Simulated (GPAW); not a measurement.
# GaSb (F-43m) in GPAW: further runs

One crystal, GaSb, is run at these levels: WC, PBE+D4, OLYP, PBE, LDA; tasks: equation of state, band structure.

Everything below comes from runs of GPAW 26.7.0. Logs are shortened: lines on timing, memory, paths and dates and some standing lists are left out, and cuts for length are marked. The log counts tension as positive stress, the text compression.

**What was measured.**

A printed reference work, data compilation reports, for a bulk crystal of GaSb at 4.2 K: band gap 0.811 eV (direct).

The results are compared with them further down.

**1. The crystal as given**

The structure is cubic, space group F-43m (No. 216). Conventional cell: a = 6.118 Å, b = 6.118 Å, c = 6.118 Å, α = 90.00°, β = 90.00°, γ = 90.00°. Sb (site symmetry -43m) is surrounded by 4 Ga at 2.65 Å. Ga (site symmetry -43m) is surrounded by 4 Sb at 2.65 Å.

**2. Equation of state, WC**

File run.py:

```python
from ase.eos import EquationOfState
from ase.io import Trajectory
from ase.spacegroup import crystal
from ase.units import GPa
from gpaw import GPAW, PW, setup_paths

setup_paths.insert(0, '.')

# Sb 4c
# Ga 4a
atoms = crystal(['Sb', 'Ga'],
                basis=[[0.25, 0.25, 0.25],
                       [0.0, 0.0, 0.0]],
                spacegroup=216, setting=1,  # F-43m
                cellpar=[6.118, 6.118, 6.118, 90.0, 90.0, 90.0],
                primitive_cell=True)

traj = Trajectory('eos.traj', 'w')
volumes, energies = [], []
for x in [0.94, 0.96, 0.98, 1.0, 1.02, 1.04, 1.06]:
    a = atoms.copy()
    a.set_cell(atoms.cell * x**(1 / 3), scale_atoms=True)
    calc = GPAW(mode=PW(600),
                xc='WC',
                kpts={'size': (6, 6, 6), 'gamma': True},
                occupations={'name': 'fermi-dirac', 'width': 0.05},
                nbands=18,
                convergence={'density': 1e-05, 'energy': 1e-05},
                maxiter=150,
                txt=f'eos-{x:.2f}.txt')
    a.calc = calc
    energies.append(a.get_potential_energy(force_consistent=True))
    volumes.append(a.get_volume())
    p = -a.get_stress()[:3].mean() / GPa
    calc.write(f'eos-{x:.2f}.gpw')
    traj.write(a)
    print(f'{x:.2f} {volumes[-1]:10.4f} A^3 {energies[-1]:14.6f} eV {p:9.3f} GPa', flush=True)

v0, e0, B = EquationOfState(volumes, energies, eos='birchmurnaghan').fit()
print(f'V0 = {v0:.4f} A^3, E0 = {e0:.6f} eV, B0 = {B / GPa:.2f} GPa')
```

Potentials or basis: PAW data sets generated in the run's folder for this functional, pw.

Started as:

```bash
$ gpaw-setup -f WC Ga Sb
$ OMP_NUM_THREADS=1 python run.py
```

Output:

```text
__  _  _
 | _ |_)|_||  |
 |__||  | ||/\| - 26.7.0

Input parameters:
  mode=PW(ecut=600.0),
  convergence={'density': 1e-05, 'energy': 1e-05},
  kpts=MonkhorstPack(size=(6, 6, 6), gamma=True),
  maxiter=150,
  nbands=18,
  occupations=Occupations(name='fermi-dirac', width=0.05),
  xc=XC(name='WC')

Diagonalizing LCAO Hamiltonian
Converting LCAO to pw mode

            Sb

       Ga

Atoms  # Å, Bohr magnetons
|   | symbol |        x |        y |        z |    initial magnetic moments |
|---|--------|----------|----------|----------|-----------------------------|
| 0 |     Sb | 1.498277 | 1.498277 | 1.498277 | ( 0.0000,  0.0000,  0.0000) |
| 1 |     Ga | 0.000000 | 0.000000 | 0.000000 | ( 0.0000,  0.0000,  0.0000) |

Unit cell  # Å
| periodic |        x |        y |        z |  lengths |    angles |
|----------|----------|----------|----------|----------|-----------|
|      yes | 0.000000 | 2.996554 | 2.996554 | 4.237767 | 60.000000 |
|      yes | 2.996554 | 0.000000 | 2.996554 | 4.237767 | 60.000000 |
|      yes | 2.996554 | 2.996554 | 0.000000 | 4.237767 | 60.000000 |

Number of symmetries: 24
Symmetry operations  # r_c * U_cc + t_c -> r_c
|    | kind |            matrix            |
|----|------|------------------------------|
|  0 |  E   |  1, 0, 0,  0, 1, 0,  0, 0, 1 |
|  1 |  σ   |  1, 0, 0,  0, 0, 1,  0, 1, 0 |
|  2 |  σ   |  1, 0,-1,  0, 1,-1,  0, 0,-1 |
|  3 |  C3  |  1, 0,-1,  0, 0,-1,  0, 1,-1 |
|  4 |  C3  |  1,-1, 0,  0,-1, 1,  0,-1, 0 |
|  5 |  σ   |  1,-1, 0,  0,-1, 0,  0,-1, 1 |
|  6 |  σ   |  0, 1, 0,  1, 0, 0,  0, 0, 1 |
|  7 |  C3  |  0, 1, 0,  0, 0, 1,  1, 0, 0 |
|  8 |  C2  |  0, 1,-1,  1, 0,-1,  0, 0,-1 |
|  9 |  S4  |  0, 1,-1,  0, 0,-1,  1, 0,-1 |
| 10 |  C3  |  0, 0, 1,  1, 0, 0,  0, 1, 0 |
| 11 |  σ   |  0, 0, 1,  0, 1, 0,  1, 0, 0 |
| 12 |  S4  |  0, 0,-1,  1, 0,-1,  0, 1,-1 |
| 13 |  C3  |  0, 0,-1,  0, 1,-1,  1, 0,-1 |
| 14 |  S4  |  0,-1, 1,  1,-1, 0,  0,-1, 0 |
| 15 |  C2  |  0,-1, 1,  0,-1, 0,  1,-1, 0 |
| 16 |  C3  |  0,-1, 0,  1,-1, 0,  0,-1, 1 |
| 17 |  S4  |  0,-1, 0,  0,-1, 1,  1,-1, 0 |
| 18 |  S4  | -1, 1, 0, -1, 0, 1, -1, 0, 0 |
| 19 |  C3  | -1, 1, 0, -1, 0, 0, -1, 0, 1 |
| 20 |  C3  | -1, 0, 1, -1, 1, 0, -1, 0, 0 |
| 21 |  S4  | -1, 0, 1, -1, 0, 0, -1, 1, 0 |
| 22 |  σ   | -1, 0, 0, -1, 1, 0, -1, 0, 1 |
| 23 |  C2  | -1, 0, 0, -1, 0, 1, -1, 1, 0 |

BZ-sampling:
  Number of BZ points: 216
  Number of IBZ points: 16

  Monkhorst-Pack size: [6, 6, 6]
  Monkhorst-Pack shift: [0.08333333333333333, 0.08333333333333333, 0.08333333333333333]

K-points  # in reciprocal-cell coordinates
|     |                                coordinates |     weight |
|-----|--------------------------------------------|------------|
|   0 | (  0.00000000,   0.00000000,   0.00000000) | 0.00462963 |
|   1 | (  0.16666667,   0.16666667,   0.00000000) | 0.02777778 |
|   2 | (  0.16666667,   0.16666667,   0.16666667) | 0.03703704 |
|   3 | (  0.33333333,   0.16666667,   0.16666667) | 0.05555556 |
|   4 | (  0.33333333,   0.33333333,  -0.33333333) | 0.05555556 |
|   5 | (  0.33333333,   0.33333333,   0.00000000) | 0.02777778 |
|   6 | (  0.33333333,   0.33333333,   0.16666667) | 0.11111111 |
|   7 | (  0.33333333,   0.33333333,   0.33333333) | 0.03703704 |
|   8 | (  0.50000000,   0.33333333,  -0.33333333) | 0.11111111 |
|   9 | (  0.50000000,   0.33333333,  -0.16666667) | 0.05555556 |
| ... |                                            |            |
|  15 | (  0.50000000,   0.50000000,   0.50000000) | 0.01851852 |

Plane wave coefficients: 1820
Cutoff: 600.0 eV

Spin-components: 1 (collinear spins)
Bands:           18
Projectors:      11
Spin-degeneracy: 2
Datatype:        complex128

Parallelization:
  kpt:    1
  domain: 1
  band:   1

Density:
  Valence electrons: 18.0
  Components: 1
  Grid points: [24 24 24]
  Charge: 0.0  # |e|

Potential:
  Grid points: [24 24 24]

species:
  Sb:
    name:    Antimony
    Z:       51.0
    valence: 15
    core:    36
    charge:  0.0  # [|e|]
    compensation charges:
      type: gauss
      rc: 0.36  # [Å]
      lmax: 2
    cutoffs:
      filter: 2.23  # [Å]
      core: 2.23  # [Å]
    projectors
    | kind |    occ | energy [eV] | rcut [Å] |
    |------|--------|-------------|----------|
    |   5s |  2.000 |     -12.872 |    1.154 |
    |   5p |  3.000 |      -4.847 |    1.233 |
    |   4d | 10.000 |     -33.438 |    1.196 |
    |    s |        |      14.339 |    1.154 |
    |    p |        |      22.365 |    1.233 |
    |    d |        |      -6.226 |    1.196 |

    Using partial waves for Sb as LCAO basis

  Ga:
    name:    Gallium
    Z:       31.0
    valence: 3
    core:    28
    charge:  0.0  # [|e|]
    compensation charges:
      type: gauss
      rc: 0.37  # [Å]
      lmax: 2
    cutoffs:
      filter: 2.06  # [Å]
      core: 4.17  # [Å]
    projectors
    | kind |    occ | energy [eV] | rcut [Å] |
    |------|--------|-------------|----------|
    |   4s |  2.000 |      -8.985 |    1.164 |
    |   4p |  1.000 |      -2.557 |    1.164 |
    |    s |        |      18.226 |    1.164 |
    |    p |        |      24.654 |    1.164 |
    |    d |        |       0.000 |    1.164 |

    Using partial waves for Ga as LCAO basis

Reference energy: -229132.616743  # eV

eigensolver:
  PPCG
  Converge bands: occupied
  niter=2

density mixing:
  MSR1-Mixer
  Pratt-step length: 0.05
  Maximum mixing coefficient: 0.75
  Old densities: 10
  SVD Regularization: 0.005
  Good broyden scale: 1.0
  Trust region scale: 1.0
  Backstep threshold: 4.0
  History deletion threshold: 6.0
  Fourier metric: weight=20.0, sigma=0.015

occupation numbers:
  Fermi-Dirac:
    width: 0.0500  # eV

poisson solver:
  ecut: 4800.0  # eV

xc functional:
  name: WC with 2 nearest neighbor stencil

convergence criteria:
[... 6 lines left out ...]
|iter     | |      energy | eigst |  dens |
|---------|-|-------------|-------|-------|
|iter:   1| |   -8.358754 | +0.23 |       |
|iter:   2| |   -8.358836 | -1.99 | -1.29 |
|iter:   3| |   -8.316291 | -2.52 | -1.32 |
|iter:   4| |   -8.315693 | -3.23 | -1.88 |
|iter:   5| |   -8.315996 | -4.35 | -2.64 |
|iter:   6| |   -8.316074 | -5.15 | -3.06 |
|iter:   7| |   -8.316074c| -6.63 | -4.17 |
|iter:   8| |   -8.316074c| -7.62c| -4.69 |
|iter:   9| |   -8.316074c| -8.27c| -5.31c|

Converged in 9 steps
Energy contributions relative to reference atoms: (reference = -229132.616743)

Energy contributions:
  Kinetic:          16.802688
  Coulomb:         -14.505439
  Zero:              0.191761
  External:          0.000000
  Xc:              -10.804999
  Entropy:          -0.000169
  Spinorbit:         0.000000
  ----------------------------
  Free energy:      -8.316159
  Extrapolated:     -8.316074

dipole moment: (-20.097512, -20.097512, -20.097512)  # |e|*Ang

Fermi level: 5.602
Eigenvalues  # (at kpt = [0.000, 0.000, 0.000])
| band index |      eig [eV] | occ [0-2] |
|------------|---------------|-----------|
|          0 |       -23.415 |     2.000 |
|          1 |       -23.415 |     2.000 |
|          2 |       -23.415 |     2.000 |
|          3 |       -23.392 |     2.000 |
|          4 |       -23.392 |     2.000 |
|          5 |        -6.551 |     2.000 |
[... 10 lines left out ...]
|         16 |        14.861 |     0.000 |
|         17 |        14.861 |     0.000 |

Gap: 0.448 eV
Transition (v -> c):
  (s=0, k=0, n=8, [0.00, 0.00, 0.00]) -> (s=0, k=0, n=9, [0.00, 0.00, 0.00])
No difference between direct/indirect transitions

Stress tensor  # eV/Ang^3
|         x |         y |         z |
|-----------|-----------|-----------|
| -0.022201 | -0.000000 | -0.000000 |
| -0.000000 | -0.022201 | -0.000000 |
| -0.000000 | -0.000000 | -0.022201 |

# Writing to eos-0.94.gpw (mode='')
```

It took 2 min on 1 thread of AMD EPYC, shared host; peak memory 0.25 GiB.

Results:

```yaml
Equilibrium_volume: 28.58 Å³/atom
Bulk_modulus: 51 GPa
Pressure_derivative_of_the_bulk_modulus: "4.4 (rough: it moves with the points fitted)"
```

Energy against volume, from the lowest point:
```
volume (Å³/atom)  energy (meV/atom)
          26.907              17.41
          27.480               7.18
          28.052               1.59
          28.625               0.00
          29.197               1.95
          29.770               7.21
          30.342              15.46
```

The run has no spin-orbit coupling, so splittings on Sb are missing.

**3. Equation of state, PBE+D4**

File run.py:

```python
from ase.calculators.mixing import SumCalculator
from ase.eos import EquationOfState
from ase.io import Trajectory, read
from ase.units import GPa
from dftd4.ase import DFTD4
from gpaw import GPAW, PW

atoms = read('POSCAR')

traj = Trajectory('eos.traj', 'w')
volumes, energies = [], []
for x in [0.94, 0.96, 0.98, 1.0, 1.02, 1.04, 1.06]:
    a = atoms.copy()
    a.set_cell(atoms.cell * x**(1 / 3), scale_atoms=True)
    calc = GPAW(mode=PW(600),
                xc='PBE',
                kpts={'size': (6, 6, 6), 'gamma': True},
                occupations={'name': 'fermi-dirac', 'width': 0.05},
                nbands=18,
                convergence={'density': 1e-05, 'energy': 1e-05},
                maxiter=150,
                txt=f'eos-{x:.2f}.txt')
    a.calc = SumCalculator([calc, DFTD4(method='pbe')])
    energies.append(a.get_potential_energy())
    volumes.append(a.get_volume())
    p = -a.get_stress()[:3].mean() / GPa
    calc.write(f'eos-{x:.2f}.gpw')
    traj.write(a)
    print(f'{x:.2f} {volumes[-1]:10.4f} A^3 {energies[-1]:14.6f} eV {p:9.3f} GPa', flush=True)

v0, e0, B = EquationOfState(volumes, energies, eos='birchmurnaghan').fit()
print(f'V0 = {v0:.4f} A^3, E0 = {e0:.6f} eV, B0 = {B / GPa:.2f} GPa')
```

File POSCAR:

```
GaSb
1.0
    0.0000000000      3.0590000000      3.0590000000
    3.0590000000      0.0000000000      3.0590000000
    3.0590000000      3.0590000000      0.0000000000
Sb Ga
1 1
Direct
    0.7500000000      0.7500000000      0.7500000000
    0.0000000000      0.0000000000      0.0000000000
```

Potentials or basis: GPAW PAW data sets (gpaw-data 1.2.1), pw.

Started as:

```bash
$ OMP_NUM_THREADS=1 python run.py
```

Run time: 1.9 min. Hardware: 1 thread of AMD EPYC, shared host; peak memory 0.27 GiB.

The run converged. Its results:

```
Equilibrium volume                      : 28.57 Å³/atom
Bulk modulus                            : 51 GPa
Pressure derivative of the bulk modulus : 5.0 (rough: it moves with the points fitted)
```

Energy against volume, from the lowest point:
```
volume (Å³/atom)  energy (meV/atom)
          26.907              17.47
          27.480               7.10
          28.052               1.49
          28.625               0.00
          29.197               2.04
          29.770               7.32
          30.342              15.60
```

Spin-orbit coupling is left out, which matters for the levels of Sb.

**4. Equation of state, OLYP**

File run.py:

```python
from ase.eos import EquationOfState
from ase.io import Trajectory
from ase.spacegroup import crystal
from ase.units import GPa
from gpaw import GPAW, PW, setup_paths

setup_paths.insert(0, '.')

# Sb 4c
# Ga 4a
atoms = crystal(['Sb', 'Ga'],
                basis=[[0.25, 0.25, 0.25],
                       [0.0, 0.0, 0.0]],
                spacegroup=216, setting=1,  # F-43m
                cellpar=[6.118, 6.118, 6.118, 90.0, 90.0, 90.0],
                primitive_cell=True)

traj = Trajectory('eos.traj', 'w')
volumes, energies = [], []
for x in [0.94, 0.96, 0.98, 1.0, 1.02, 1.04, 1.06]:
    a = atoms.copy()
    a.set_cell(atoms.cell * x**(1 / 3), scale_atoms=True)
    calc = GPAW(mode=PW(600),
                xc='GGA_X_OPTX+GGA_C_LYP',
                kpts={'size': (6, 6, 6), 'gamma': True},
                occupations={'name': 'fermi-dirac', 'width': 0.05},
                nbands=18,
                convergence={'density': 1e-05, 'energy': 1e-05},
                eigensolver='davidson',
                maxiter=150,
                txt=f'eos-{x:.2f}.txt')
    a.calc = calc
    energies.append(a.get_potential_energy(force_consistent=True))
    volumes.append(a.get_volume())
    p = -a.get_stress()[:3].mean() / GPa
    calc.write(f'eos-{x:.2f}.gpw')
    traj.write(a)
    print(f'{x:.2f} {volumes[-1]:10.4f} A^3 {energies[-1]:14.6f} eV {p:9.3f} GPa', flush=True)

v0, e0, B = EquationOfState(volumes, energies, eos='birchmurnaghan').fit()
print(f'V0 = {v0:.4f} A^3, E0 = {e0:.6f} eV, B0 = {B / GPa:.2f} GPa')
```

Potentials or basis: PAW data sets generated in the run's folder for this functional, pw.

Started as:

```bash
$ gpaw-setup -f GGA_X_OPTX+GGA_C_LYP Ga Sb
$ OMP_NUM_THREADS=1 python run.py
```

It took 2.1 min on 1 thread of AMD EPYC, shared host; peak memory 0.23 GiB.

Results (log left out):

- Equilibrium volume: 30.97 Å³/atom (rough: see the caveat)
- Bulk modulus: 35 GPa (rough)

Energy against volume, from the lowest point:
```
volume (Å³/atom)  energy (meV/atom)
          26.907              80.01
          27.480              55.80
          28.052              36.63
          28.625              22.01
          29.197              11.35
          29.770               4.13
          30.342               0.00
```

Caveat: the minimum lies near or beyond the end of the volumes run. Spin-orbit coupling is left out, which matters for the levels of Sb.

**5. Band structure, PBE**

File run.py:

```python
from ase.dft.bandgap import bandgap
from ase.io import read, write
from gpaw import GPAW

atoms = read('GaSb.cif')

calc = GPAW(mode='lcao',
            h=0.2,
            basis='dzp',
            xc='PBE',
            kpts={'size': (6, 6, 6), 'gamma': True},
            occupations={'name': 'fermi-dirac', 'width': 0.05},
            convergence={'density': 1e-05, 'energy': 1e-05},
            maxiter=150,
            txt='gpaw.txt')
atoms.calc = calc
energy = atoms.get_potential_energy()
forces = atoms.get_forces()
calc.write('gs.gpw')
write('result.traj', atoms)
print(f'Energy: {energy:.6f} eV')
print('Forces (eV/A):')
print(forces.round(4))
print('Fermi level:', round(calc.get_fermi_level(), 4), 'eV')
print(f'Gap: {bandgap(calc)[0]:.4f} eV, direct: {bandgap(calc, direct=True)[0]:.4f} eV')

path = atoms.cell.bandpath('GXWKGLUWLK,UX', npoints=100, eps=1e-4)
bs_calc = calc.fixed_density(kpts=path, symmetry='off', txt='bands.txt')
bs = bs_calc.band_structure()
bs.write('bs.json')
print(f'Gap on the path: {bandgap(bs_calc)[0]:.4f} eV')
```

File GaSb.cif:

```cif
data_GaSb
_cell_length_a 4.32607929
_cell_length_b 4.32607929
_cell_length_c 4.32607929
_cell_angle_alpha 60.00000000
_cell_angle_beta 60.00000000
_cell_angle_gamma 60.00000000
_space_group_name_H-M_alt 'P1'
_space_group_name_Hall 'P 1'
_space_group_IT_number 1
loop_
_space_group_symop_operation_xyz
'x,y,z'
loop_
_atom_site_label
_atom_site_type_symbol
_atom_site_symmetry_multiplicity
_atom_site_Wyckoff_symbol
_atom_site_fract_x
_atom_site_fract_y
_atom_site_fract_z
_atom_site_occupancy
Sb1 Sb 1 a 0.7500000000 0.7500000000 0.7500000000 1
Ga1 Ga 1 a 0.0000000000 0.0000000000 0.0000000000 1
```

Potentials or basis: GPAW PAW data sets (gpaw-data 1.2.1), lcao:dzp.

Started as:

```bash
$ OMP_NUM_THREADS=1 python run.py
```

Run time: 69 s. Hardware: 1 thread of AMD EPYC, shared host; peak memory 0.19 GiB.

The run converged. Its results:

```
Free energy             : -6.9783 eV
Band gap on the k mesh  : 0.12 eV, direct
Band gap along the path : 0.12 eV, direct
```

Levels at the corners of the path, in eV from the valence-band top:
| point | band 7 | band 8 | band 9 | band 10 | band 11 | band 12 |
| --- | --- | --- | --- | --- | --- | --- |
| Γ | 0.00 | 0.00 | 0.00 | 0.12 | 2.89 | 2.89 |
| X | -6.79 | -2.57 | -2.57 | 1.01 | 1.32 | 8.99 |
| W | -6.65 | -3.34 | -3.13 | 3.80 | 4.47 | 4.60 |
| K | -6.61 | -3.61 | -2.19 | 1.49 | 4.02 | 7.00 |
| Γ | 0.00 | 0.00 | 0.00 | 0.12 | 2.89 | 2.89 |
| L | -6.35 | -1.14 | -1.14 | 0.47 | 4.07 | 4.07 |
| U | -6.61 | -3.61 | -2.19 | 1.49 | 4.02 | 7.00 |
| W | -6.65 | -3.34 | -3.13 | 3.80 | 4.47 | 4.60 |
| L | -6.35 | -1.14 | -1.14 | 0.47 | 4.07 | 4.07 |
| K | -6.61 | -3.61 | -2.19 | 1.49 | 4.02 | 7.00 |
| U | -6.61 | -3.61 | -2.19 | 1.49 | 4.02 | 7.00 |
| X | -6.79 | -2.57 | -2.57 | 1.01 | 1.32 | 8.99 |

Caveat: the real-space grid adds noise to forces; spin-orbit coupling is left out, which moves the levels of the heavy elements; the basis of atomic orbitals isn't converged, which shifts pressures, moduli and gaps.

(Part 1 of 2 ends here.)
